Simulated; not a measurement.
**Si: the effect of functional**

Si:

```xyz
4
Lattice="3.8056 0.0000 0.0000 -1.9028 3.2957 0.0000 0.0000 0.0000 6.2901" Properties=species:S:1:pos:R:3 pbc="T T T"
Si    1.9028    1.0986    5.8938
Si    0.0000    2.1972    2.7487
Si    1.9028    1.0986    3.5414
Si    0.0000    2.1972    0.3963
```

This isn't the form of Si at room conditions, which is diamond.

The cell isn't the ideal one: volume scaled by 0.98.

Alike in all runs:

- Program: an electronic-structure code
- Task: single point
- Potentials or basis: all-electron LAPW, scalar-relativistic
- Basis error allowed: 0.002 eV/atom
- k mesh: 8 × 8 × 4
- Occupations: fermi-dirac, width 0.05 eV
- Spin: no spin polarisation

```csv
functional,cutoff,gap on the mesh (eV),pressure (GPa)
LDA,202 eV (chosen from the basis error),?,?
PBEsol,201 eV (chosen from the basis error),0.26,1.5
r2SCAN,201 eV (chosen from the basis error),0.56,2.3
```

Problem. What does the run with functional LDA give?

Solution. gap on the mesh 0.28 eV; pressure -0.2 GPa.

A k mesh can miss the band edges.

Runs at the PBE level aren't shown here.

Wall-clock times with 4 atoms in the input: LDA single point, 1.6 s; PBEsol single point, 1.8 s; r2SCAN single point, 2 s. They ran on 2 threads of AMD EPYC 9R45 (Zen 5). This isn't a like-for-like benchmark. The hosts were shared with other jobs. The program was a development build.
